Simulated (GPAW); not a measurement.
GaAs:

```
CELL_PARAMETERS angstrom
3.99359 0.00000 0.00000
-1.99680 3.45855 0.00000
0.00000 0.00000 6.58611
ATOMIC_POSITIONS crystal
As 0.66667 0.33333 0.87402
As 0.33333 0.66667 0.37402
Ga 0.66667 0.33333 0.49998
Ga 0.33333 0.66667 0.99998
```

Measurements of this composition are mostly on another form, of space group No. 216.

| Property | Result |
| --- | --- |
| Program | GPAW 26.7.0 |
| Task | relaxation of cell and atoms |
| Functional | RPBE |
| Dispersion | D3(BJ) |
| Potentials or basis | the program's PAW data sets (release 1.2.1) made for this functional |
| Cutoff | 600 eV |
| Basis | pw |
| k mesh | 6 × 6 × 3 |
| Occupations | fermi-dirac, width 0.05 eV |
| Spin | no spin polarisation |

At the start: pressure -5.1 GPa; volume 22.74 Å³/atom.

Question: How do energy, volume and symmetry change on relaxing?

Answer: Over 4 steps the energy falls by 27.2 meV/atom and the volume is 21.17 Å³/atom (-6.9 %); space group P6_3mc (No. 186, to 0.05 Å).

The path:
```csv
step,energy change (eV),largest force (eV/Å),pressure (GPa),volume (Å³)
1,0.0000,0.0114,-5.13,90.97
2,-0.0217,0.0076,-4.66,90.26
3,-0.1077,0.0309,0.54,84.08
4,-0.1087,0.0160,-0.05,84.67
```

Final structure:
```xyz
4
Lattice="3.9024 0.0000 0.0000 -1.9512 3.3796 0.0000 0.0000 0.0000 6.4199" Properties=species:S:1:pos:R:3 pbc="T T T"
As    1.9512    1.1265    5.6104
As    0.0000    2.2530    2.4004
Ga    1.9512    1.1265    3.2106
Ga    0.0000    2.2530    6.4205
```

Caveat: the real-space grid changes only in steps as the cell moves.

The RPBE+D3(BJ) cell relaxation behind this (4 atoms in its input) took 63 s of wall time on one thread of Arm Neoverse V1. The host was shared with other jobs.
